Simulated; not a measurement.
MnH2O2 (Pyrochroite) under changes of volume

One of the cells (8.196 Å³/atom); the others are scaled copies at fixed shape and fractional positions:

```
Mn O H
1.0
     3.25000    0.00000    0.00000
    -1.62500    2.81458    0.00000
     0.00000    0.00000    4.48000
Mn O H
1 2 2
Cartesian
  0.0000 0.0000 0.0000
  1.6250 0.9382 3.4675
  0.0000 1.8764 1.0125
  1.6250 0.9382 2.4819
  0.0000 1.8764 1.9981
```

```yaml
Program: an electronic-structure code
Functional: PBE
Potentials_or_basis: built-in PAW
Cutoff: "420 eV (not typed: the program's choice for these potentials)"
k_mesh: 9 × 9 × 6
Occupations: fermi-dirac, width 0.05 eV
Spin: collinear spin, ferromagnetic start
Starting_moments: "[4.0, 0.0, 0.0, 0.0, 0.0] μB"
```

```tsv
volume (Å³/atom)	energy over the lowest point (meV/atom)	pressure (GPa)	gap on the mesh (eV)	largest force (eV/Å)
7.704	70.10	22.5	0.27	0.978
7.868	49.25	18.3	0.27	1.096
8.032	32.56	14.4	0.28	1.212
8.196	19.62	10.9	0.28	1.323
8.360	10.09	7.8	0.29	1.431
8.524	?	?	?	?
8.688	0.00	2.3	0.30	1.637
```

Q: What does the run at 8.524 Å³/atom give?

A: Energy over the lowest point 3.62 meV/atom; pressure 4.9 GPa; gap on the mesh 0.30 eV; largest force 1.536 eV/Å.

Worked out: A Birch-Murnaghan fit of order 3 (a polynomial in V^(-2/3)) to the other rows has its minimum at 8.85 Å³/atom, just outside them, with B0 = V·E''(V) = 122 GPa and B' = 4.2 at fixed shape and positions, which overstates the stiffness. It gives 3.65 meV/atom at 8.524 Å³/atom, against the run's 3.62, and -dE/dV = 4.9 GPa, against 4.9. A straight line through the other rows of the gap, of slope 0.263 eV per unit of ln V, gives 0.29 eV, against the run's 0.30.

Energies are extrapolated to zero smearing.

Caveats: odd divisions of the mesh miss points on the zone boundary, where band edges often lie, so the gap on the mesh can be too wide; a cell with one magnetic atom can't hold antiferromagnetic order, which such compounds often take; forces of over 1 eV/Å show positions far from the minimum, so gaps and moduli don't describe the material at rest (some runs).

A mesh can miss the band edges.

Cost: 7 timed runs behind this (PBE single point; inputs of 5 atoms) took 4.6 to 7.8 s of wall time each (median 6.7 s), on 2 threads of Intel Xeon at 2.7 GHz. Launch command: `dft run input.yaml --threads 2 --pin off --max-ram 5120MiB --backend cpu --events-out ev --progress --plain --runs-dir out`. The hosts were shared, so the times are rough. The program was a development build.
